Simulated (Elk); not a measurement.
MnPt under changes of volume

One of the cells (14.363 Å³/atom); the others are scaled copies at fixed shape and fractional positions:

```
Pt Mn
1.0
     2.81101    0.00000    0.00000
     0.00000    2.81101    0.00000
     0.00000    0.00000    3.63544
Pt Mn
1 1
Direct
  0.50000 0.50000 0.50000
  0.00000 0.00000 0.00000
```

| Item | Value |
| --- | --- |
| Program | Elk 11.2.3 (patched build) |
| Functional | PBEsol |
| Potentials or basis | APW+lo converged |
| rgkmax | 10 |
| k mesh | 9 × 9 × 7 |
| Occupations | fermi-dirac, width 0.05 eV |
| Spin | collinear spin, ferromagnetic start |
| Seed fields in the spheres | [0.0, 4.0] a.u. |

```csv
volume (Å³/atom),energy over the lowest point (meV/atom),moment (μB per cell)
13.777,9.75,3.91
14.070,?,?
14.363,0.00,4.06
14.949,15.39,4.20
15.243,30.51,4.26
```

Task: What does the run at 14.070 Å³/atom give?

Result: Energy over the lowest point 1.17 meV/atom; moment 3.99 μB per cell.

Worked out: A Birch-Murnaghan fit of order 2 (a polynomial in V^(-2/3)) to the other rows has its minimum at 14.28 Å³/atom with B0 = V·E''(V) = 169 GPa at fixed shape and positions, which overstates the stiffness. It gives 1.50 meV/atom at 14.070 Å³/atom, against the run's 1.17. A straight line through the other rows of the moment, of slope 0.24 μB per Å³/atom, gives 3.98 μB, against the run's 3.99.

Energies are extrapolated to zero smearing.

Caveats: no other magnetic states were tried; some core charge leaks from the spheres (some runs).

Run times: 5 timed runs behind this (PBEsol equation of state; inputs of 2 atoms) took 9.3 to 11 min of wall time each (median 9.9 min), on 2 threads of Arm Neoverse V2. Launch command: `OMP_NUM_THREADS=2 elk`. The hosts were shared, so the times are rough.
